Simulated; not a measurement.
Crystal: ZnNi.

```
CELL_PARAMETERS angstrom
2.90830 0.00000 0.00000
0.00000 2.90830 0.00000
0.00000 0.00000 2.90830
ATOMIC_POSITIONS crystal
Zn 0.50000 0.50000 0.50000
Ni 0.00000 0.00000 0.00000
```

Alike in all runs: program unnamed; functional PBE; potentials or basis built-in PAW; cutoff 420 eV (not typed: the program's choice for these potentials); k mesh 8 × 8 × 8; occupations fermi-dirac, width 0.05 eV.

The same cell was started in several ways:

```csv
start,free energy over the lowest (meV/atom),net moment (μB),site or absolute moments (μB),gap
"collinear spin, ferromagnetic start of up to 1.5 μB; fixed moment 1.5",466.7,1.50,Zn +0.13; Ni +1.13,-
"collinear spin, program default start; fixed moment 0",0.0,0.00,-,-
"collinear spin, ferromagnetic start of up to 2 μB; fixed moment 2",928.8,2.00,Zn +0.21; Ni +1.40,-
"collinear spin, ferromagnetic start of up to 1.2 μB; fixed moment 1.2",266.5,1.20,Zn +0.08; Ni +0.95,-
"collinear spin, ferromagnetic start of up to 1 μB; fixed moment 1",178.5,1.00,Zn +0.06; Ni +0.82,-
"collinear spin, ferromagnetic start of up to 0.8 μB; fixed moment 0.8",113.6,0.80,Zn +0.04; Ni +0.68,-
"collinear spin, ferromagnetic start of up to 0.2 μB; fixed moment 0.2",2.0,0.20,Zn +0.00; Ni +0.19,-
"collinear spin, ferromagnetic start of up to 0.5 μB; fixed moment 0.5",37.7,0.50,Zn +0.02; Ni +0.44,-
```

All polarised runs hold their moment fixed, so the table maps the energy against it. A still lower state may exist.

Caveats: the total moment is fixed, so each spin has its own Fermi level.

Timing: 8 timed runs behind this (PBE single point; inputs of 2 atoms) took 0.76 to 1.9 s of wall time each (median 1.5 s), on 2 threads of Arm Neoverse V2. Launch command: `dft run input.yaml --threads 2 --pin off --max-ram 5632MiB --backend cpu --events-out ev --progress --plain --runs-dir out`. The hosts were shared, so the times are rough. The program was a development build.
